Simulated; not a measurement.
**What a change of settings does to a run on LaMg$_{3}$**

The geometry is COD entry 1522791, unchecked; take it as a test cell. It is an old determination, and later ones may differ. The listed cell was then made from it by scaling, straining or moving an atom.

First run: DFT, r2SCAN, all-electron LAPW, scalar-relativistic.

Command: `dft run input.yaml --threads 1 --pin off --max-ram 3072MiB --backend cpu --events-out ev --progress --plain --runs-dir out` The run took 31 s on 1 thread of Intel(R) Xeon(R) Platinum 8375C CPU @ 2.90GHz (Ice Lake) (shared host), peak memory 0.44 GiB.

```yaml
crystal:
  lattice:
    - [0.0, 3.7086539781, 3.7086539781]
    - [3.7086539781, 0.0, 3.7086539781]
    - [3.7086539781, 3.7086539781, 0.0]
  atoms:
    - { symbol: La, position: [0.0, 0.0, 0.0] }
    - { symbol: Mg, position: [0.5, 0.5, 0.5] }
    - { symbol: Mg, position: [0.25, 0.25, 0.25] }
    - { symbol: Mg, position: [0.75, 0.75, 0.75] }
kpoints:
  mp_grid: { grid: [8, 8, 8] }
scf:
  occupations: { method: fermi_dirac, width: 0.05 }
hamiltonian:
  xc: r2scan
  pseudopotentials: { kind: all_electron, lapw: { basis_error: 0.001 } }
output:
  forces: true
  stress: true
relax:
  f_tol: 0.005
  max_steps: 80
  cell: {}
```

Result: converged; relaxed volume 26.381 Å³/atom; 19 SCF iterations in all.

No spin–orbit coupling, which matters for the heavy atoms here.

A second input differs as follows:

```diff
@@ -12,5 +12,5 @@
   mp_grid: { grid: [8, 8, 8] }
 scf:
-  occupations: { method: fermi_dirac, width: 0.05 }
+  max_iter: 50
 hamiltonian:
   xc: r2scan
```

What is wrong with it, and what does the program do?

The fault is no occupation method. The run refused before any iteration. The log ends:
```
Error: YAML parse error: `scf.occupations.method` is required: fixed only where the cell keeps a band gap throughout the run, explicit beside scf.occupations.values (under evaluate: without them), else a smearing such as fermi_dirac (scf.occupations.width is optional; its entry in the input reference gives the default)
```
